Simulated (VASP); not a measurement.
BaMoO3, 5 atoms in the cell. It takes space group Pm-3m (No. 221, cubic). Conventional cell: a = 4.047 Å, b = 4.047 Å, c = 4.047 Å, α = 90.00°, β = 90.00°, γ = 90.00°. Ba (site symmetry m-3m) has 12 O at 2.86 Å as nearest neighbours. Around Mo (site symmetry m-3m) lie 6 O at 2.02 Å. Around O (site symmetry 4/mmm) lie 2 Mo at 2.02 Å. The cell comes from a database or a generator and needn't be the stable form of this composition.

| Property | Result |
| --- | --- |
| Program | VASP 6.6.1 |
| Task | relaxation of cell and atoms |
| Functional | PBE |
| Dispersion | D3(BJ) |
| Potentials or basis | VASP PAW PBE potentials, release 64 (Ba_sv, Mo_sv, O) |
| Cutoff | 600 eV |
| k mesh | 10 × 10 × 10 |
| Occupations | methfessel-paxton, width 0.1 eV |
| Spin | no spin polarisation |
| Further INCAR settings | ALGO = Normal; EDIFF = 1e-07; IBRION = 2; EDIFFG = -0.005; NSW = 90; ISIF = 3 |

Potentials or basis: VASP PAW PBE potentials, release 64 (Ba_sv, Mo_sv, O).

The run is started by

```sh
$ cat potpaw_PBE.64/Ba_sv/POTCAR potpaw_PBE.64/Mo_sv/POTCAR potpaw_PBE.64/O/POTCAR > POTCAR
$ mpirun -np 2 vasp_std > vasp.out
```

Hardware: 2 MPI ranks on Intel(R) Xeon(R) 6975P-C (Granite Rapids), with other jobs on the host.

Estimate the wall time of this run.

It took 17 s on 2 MPI ranks on Intel(R) Xeon(R) 6975P-C (Granite Rapids), with other jobs on the host, peak memory 0.26 GiB a rank. Counts: scf iterations 15, k points 56, ion steps 1.
